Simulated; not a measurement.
Vacancy hop by nudged elastic band: HfOs

Launch command:

```bash
dft run input.yaml --threads 4 --pin off --max-ram 8192MiB --backend cpu --events-out ev --progress --plain --runs-dir out
```

The input file (plane waves):

```yaml
crystal:
  lattice:
    - [6.582794, 0.0, 0.0]
    - [0.0, 6.582794, 0.0]
    - [0.0, 0.0, 6.582794]
  atoms:
    - { symbol: Os, position: [0.25157371, 0.25047333, 0.25411338] }
    - { symbol: Hf, position: [0.00271751, 0.00096963, 0.00214353] }
    - { symbol: Os, position: [0.24627268, 0.25058126, 0.75099573] }
    - { symbol: Hf, position: [0.00169136, 0.00243426, 0.50458046] }
    - { symbol: Os, position: [0.25071856, 0.74527559, 0.24733878] }
    - { symbol: Hf, position: [-0.00198677, 0.49820542, 0.00257318] }
    - { symbol: Os, position: [0.25071114, 0.74803349, 0.75217007] }
    - { symbol: Hf, position: [0.00014334, 0.50373058, 0.50116406] }
    - { symbol: Os, position: [0.75064563, 0.24538968, 0.25116448] }
    - { symbol: Hf, position: [0.49735731, -0.00575525, 0.00146581] }
    - { symbol: Os, position: [0.75031039, 0.2538222, 0.7433512] }
    - { symbol: Hf, position: [0.50673325, 0.00162209, 0.50012477] }
    - { symbol: Os, position: [0.74829248, 0.74817085, 0.24950611] }
    - { symbol: Hf, position: [0.50100114, 0.49463158, -0.00145281] }
    - { symbol: Os, position: [0.74888213, 0.75193168, 0.74689999] }
kpoints:
  mp_grid: { grid: [2, 2, 2] }
magnetization:
  spin_polarized: false
scf:
  occupations: { method: fermi_dirac, width: 0.05 }
hamiltonian:
  pseudopotentials: { kind: paw }
  xc: pbe
basis:
  ecutwfc: 420
neb:
  images: 5
  relax_end_points: true
  climbing: true
  f_tol: 0.1
  max_iterations: 40
  order_check: false
  final_atoms:
    - { symbol: Os, position: [0.25157371, 0.25047333, 0.25411338] }
    - { symbol: Hf, position: [0.00271751, 0.00096963, 0.00214353] }
    - { symbol: Os, position: [0.24627268, 0.25058126, 0.75099573] }
    - { symbol: Hf, position: [0.00169136, 0.00243426, 0.50458046] }
    - { symbol: Os, position: [0.25071856, 0.74527559, 0.24733878] }
    - { symbol: Hf, position: [-0.00198677, 0.49820542, 0.00257318] }
    - { symbol: Os, position: [0.25071114, 0.74803349, 0.75217007] }
    - { symbol: Hf, position: [0.00014334, 0.50373058, 0.50116406] }
    - { symbol: Os, position: [0.75064563, 0.24538968, 0.25116448] }
    - { symbol: Hf, position: [0.49735731, -0.00575525, 0.00146581] }
    - { symbol: Os, position: [0.75031039, 0.2538222, 0.7433512] }
    - { symbol: Hf, position: [0.50673325, 0.00162209, 0.50012477] }
    - { symbol: Os, position: [0.74829248, 0.74817085, 0.24950611] }
    - { symbol: Hf, position: [0.50091126, 0.49838761, -0.50013079] }
    - { symbol: Os, position: [0.74888213, 0.75193168, 0.74689999] }
```

Origin of the cell: a database entry, scaled a little.

The cell is 2×2×2 cells of HfOs with one Hf taken out; atom 14 (Hf) hops into the empty site, 3.28 Å away before the end points are relaxed. All atoms were shaken by about 0.02 Å first.

Output (shortened):

```
Warning: neb: disabling space-group detection — the band's intermediate images generally break the endpoint symmetry, so no spatial operation reduces the k-mesh or symmetrises the density, ex […]
Pseudopotentials: kind: paw
Pseudopotential: Os, paw, valence charge 16, recommended cutoff 420 eV (normal), Os.paw
Pseudopotential: Hf, paw, valence charge 26, recommended cutoff 420 eV (normal), Hf.paw
Functional definition: PBE
  exchange = pbe_x(kappa = kappa, mu = beta*pi^2/3)
  correlation = pbe_c(beta = beta)
parallel-image band execution: 4 concurrent image workers
NEB image 0
Crystal: 15 atoms, lattice volume = 285.253 Å³
Basis set: ecut = 420 eV, 5575 PW (Γ), exchange–correlation on 90×90×90 points (8 copies of the dense FFT grid, shifted against one another)
Bands: 186, of which v1, the nominal top of the filled ones, is band 155 counted from 1 (154 counted from 0)
[… 6 lines left out …]
Initial density: superposition of atomic densities (neutral atoms: chi_scale 0, normalization atom), corrected by the library's trained network
Functional: x = pbe(κ = 0.804, μ = 0.219515), c = pbe(β = 0.066725)
SCF iter   1: F=—  HF=-201129.742206 eV  Δρ=9.31e-3  dr2=1.85e-1  defer=31
SCF iter   2: F=—  HF=-201129.714798 eV  Δρ=3.36e-3  dr2=5.07e-2  defer=126
SCF iter   3: F=—  HF=-201129.712010 eV  Δρ=2.31e-3  dr2=2.62e-2  defer=126
[… 2 lines left out …]
SCF iter   6: F=—  HF=-201129.707638 eV  Δρ=4.62e-5  dr2=9.62e-6  defer=126
SCF iter   7: F=—  HF=-201129.707542 eV  Δρ=8.98e-6  dr2=2.56e-7  defer=126
SCF iter   8: F=-201129.707542 eV  HF=-201129.707542 eV  Δρ=2.91e-6  dr2=2.37e-8
NEB iter   1: max|band force component| = 3.460e0 eV/Å  barrier→ = 5.0763 eV  barrier← = 5.0763 eV  Δτ_max = 0.2000 Å  (61 SCF iters)
NEB iter   2: max|band force component| = 4.107e0 eV/Å  barrier→ = 4.4523 eV  barrier← = 4.4523 eV  Δτ_max = 0.1008 Å  (52 SCF iters)
NEB iter   3: max|band force component| = 1.837e0 eV/Å  barrier→ = 3.1408 eV  barrier← = 3.1408 eV  Δτ_max = 0.0803 Å  (47 SCF iters)
NEB iter   4: max|band force component| = 3.928e-1 eV/Å  barrier→ = 2.8726 eV  barrier← = 2.8726 eV  CI = image 3  Δτ_max = 0.0226 Å  (42 SCF iters)
NEB iter   5: max|band force component| = 6.531e-2 eV/Å  barrier→ = 2.8487 eV  barrier← = 2.8487 eV  CI = image 3  Δτ_max = 0.0000 Å  (36 SCF iters)
--- NEB band (7 images, 5 band iterations, 238 SCF iterations, 52 more in tests of the images' electronic states and relaxations of end points) ---
  forward barrier  = 2.848652 eV
  backward barrier = 2.848652 eV
  lagrangian_above_aufbau_ev (what the smearing adds, to first order; not taken off the barriers): saddle image -0.069531 eV, end points -0.064534 and -0.064493 eV
  climbing image's point = of an order that was not read
  energies are F+E_penalty+E_count in eV, relative to image 0
  image     s (Å)  Δ vs image 0  max|band force component| (eV/Å)
      0    0.0000      0.000000                                 —
      1    0.5657      0.588137                          6.531e-2
      2    1.1312      2.012175                          4.858e-2
  *   3    1.6966      2.848652                          4.492e-2
      4    2.2621      2.012076                          4.851e-2
      5    2.8276      0.588012                          6.515e-2
      6    3.3933     -0.000000                                 —
```

The converged band:

| image | path over all atoms (Å) | ΔF (eV) | Hf x | y | z (Å) |
| --- | --- | --- | --- | --- | --- |
| 0 | 0.00 | 0.000 | 3.29 | 3.29 | 0.00 |
| 1 | 0.57 | 0.588 | 3.29 | 3.29 | -0.51 |
| 2 | 1.13 | 2.012 | 3.29 | 3.29 | -1.07 |
| 3 | 1.70 | 2.849 | 3.29 | 3.29 | -1.64 |
| 4 | 2.26 | 2.012 | 3.29 | 3.29 | -2.22 |
| 5 | 2.83 | 0.588 | 3.29 | 3.29 | -2.77 |
| 6 | 3.39 | 0.000 | 3.29 | 3.29 | -3.29 |

Relaxed start, forces in eV/Å:

```xyz
15
Lattice="6.583 0.000 0.000 0.000 6.583 0.000 0.000 0.000 6.583" Properties=species:S:1:pos:R:3:forces:R:3 pbc="T T T" image=0
Os    1.639    1.632    1.640    0.000    0.001    0.000
Hf    0.002   -0.004    0.003    0.000   -0.001   -0.001
Os    1.639    1.632    4.948    0.000    0.000    0.000
Hf    0.002   -0.005    3.294    0.000    0.001    0.000
Os    1.639    4.941    1.640    0.000    0.000    0.000
Hf    0.002    3.287    0.003    0.000   -0.001    0.001
Os    1.639    4.941    4.949    0.000    0.000    0.000
Hf    0.002    3.287    3.294    0.000    0.000    0.000
Os    4.948    1.632    1.640    0.000   -0.001   -0.001
Hf    3.294   -0.005    0.003    0.000    0.000    0.000
Os    4.948    1.632    4.949    0.000    0.000    0.000
Hf    3.294   -0.005    3.294   -0.001    0.001    0.000
Os    4.948    4.941    1.640    0.000    0.000    0.000
Hf    3.294    3.287    0.003    0.000    0.001    0.001
Os    4.948    4.941    4.949    0.001    0.000    0.000
```

Highest image (3), forces in eV/Å:

```xyz
15
Lattice="6.583 0.000 0.000 0.000 6.583 0.000 0.000 0.000 6.583" Properties=species:S:1:pos:R:3:forces:R:3 pbc="T T T" image=3
Os    1.694    1.688    1.649    0.019    0.019    0.000
Hf    0.002   -0.004    0.132    0.000    0.000    0.018
Os    1.487    1.481    4.940    0.009    0.009    0.000
Hf    0.002   -0.004    3.165    0.000    0.000   -0.018
Os    1.694    4.887    1.649    0.019   -0.019    0.000
Hf    0.002    3.288    0.012    0.000    0.000   -0.045
Os    1.487    5.095    4.940    0.009   -0.009    0.000
Hf    0.002    3.288    3.285    0.000    0.000    0.045
Os    4.893    1.688    1.649   -0.019    0.019    0.000
Hf    3.294   -0.004    0.012    0.000    0.000   -0.045
Os    5.101    1.481    4.940   -0.009    0.009    0.000
Hf    3.294   -0.004    3.285    0.000    0.000    0.045
Os    4.893    4.887    1.649   -0.019   -0.019    0.000
Hf    3.294    3.288   -1.643    0.000    0.000    0.000
Os    5.101    5.095    4.940   -0.009   -0.009    0.000
```

Relaxed end, forces in eV/Å:

```xyz
15
Lattice="6.583 0.000 0.000 0.000 6.583 0.000 0.000 0.000 6.583" Properties=species:S:1:pos:R:3:forces:R:3 pbc="T T T" image=6
Os    1.639    1.634    1.658    0.001    0.000    0.000
Hf    0.002   -0.003    0.003    0.000    0.000    0.000
Os    1.639    1.634    4.932    0.001    0.000    0.000
Hf    0.002   -0.003    3.295    0.000    0.000    0.000
Os    1.639    4.943    1.658    0.000    0.000    0.000
Hf    0.002    3.288    0.003    0.000    0.000    0.000
Os    1.639    4.943    4.932    0.000    0.000    0.000
Hf    0.002    3.288    3.295    0.000    0.000    0.000
Os    4.948    1.634    1.658    0.000    0.000    0.000
Hf    3.294   -0.003    0.003    0.000    0.000    0.000
Os    4.948    1.634    4.932   -0.001    0.000    0.001
Hf    3.294   -0.003    3.295    0.000    0.000    0.000
Os    4.948    4.943    1.658    0.000    0.000   -0.001
Hf    3.294    3.288   -3.288    0.000    0.000    0.000
Os    4.948    4.943    4.932    0.000    0.000    0.000
```

Barrier of this path: 2.85 eV forwards, 2.85 eV backwards, after 5 band iterations.

Caveats: no moments, though an odd count or open d shells may carry them; no spin-orbit coupling, though heavy elements are present; the k mesh is coarse if the cell is a metal; a small cell with a neutral vacancy and no spin, whose shape can make like sites unlike; the cell is held at a rescaled volume, and strain moves barriers; the hop was drawn among near neighbours and need not be the easiest path; few images and a loose tolerance, and neither the top nor the ends were tested for their order.

Time: 5.1 min on 4 threads of Arm Neoverse V2, with other jobs on the host, peak memory 2.5 GiB, from the program's own first density.
